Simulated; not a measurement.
Structure: a 4-atom cell of Cs₃Sb (Fm-3m) from a materials database, at its r2SCAN minimum. Space group Fm-3m (No. 225), cubic; conventional cell a = 9.215 Å, 48.90 Å³ an atom. Cs has 4 Cs at 3.99 Å and 4 Sb at 3.99 Å; Cs has 8 Cs at 3.99 Å; Sb has 8 Cs at 3.99 Å.

```
CELL_PARAMETERS angstrom
0.00000 4.60726 4.60726
4.60726 0.00000 4.60726
4.60726 4.60726 0.00000
ATOMIC_POSITIONS crystal
Cs 0.75000 0.75000 0.75000
Cs 0.25000 0.25000 0.25000
Cs 0.50000 0.50000 0.50000
Sb 0.00000 0.00000 0.00000
```

The questions ask for values computed with an electronic-structure code on this geometry. No spin polarisation and no zero-point or thermal motion.

Given (6×6×6 mesh): With PBE the valence top lies at X and the conduction bottom at Γ, 0.75 eV higher; the smallest vertical gap, at Γ, is 1.15 eV.

Q: How does the gap change from PBE to r2SCAN (6×6×6)?

A: With r2SCAN the valence top lies at X and the conduction bottom at Γ, 1.28 eV higher; the smallest vertical gap, at X, is 1.51 eV. The gap differs by +0.53 eV from PBE's.

Q: What does HSE06 give for the gap (4×4×4 mesh)?

A: The HSE06 gap is indirect, 1.32 eV (X to Γ), below the direct gap of 1.73 eV at Γ. The gap differs by +0.57 eV from PBE's.

Q: Roughly how does the cost of the LDA run (6×6×6) compare with r2SCAN's (6×6×6)?

A: About 0.4 times as much (5 core-seconds against 11 core-seconds, on 2 threads of Intel(R) Xeon(R) Platinum 8488C (Sapphire Rapids) (shared host)).

Q: What fraction of exact exchange does the dielectric-dependent hybrid take (1/ε∞ of PBE, averaged over directions)?

A: 0.128.

No spin-orbit coupling is included; it can move band edges with weight on the heavy atoms by tenths of an eV.

The meshes of the hybrids are coarse, so their gaps aren't converged to the digits shown.
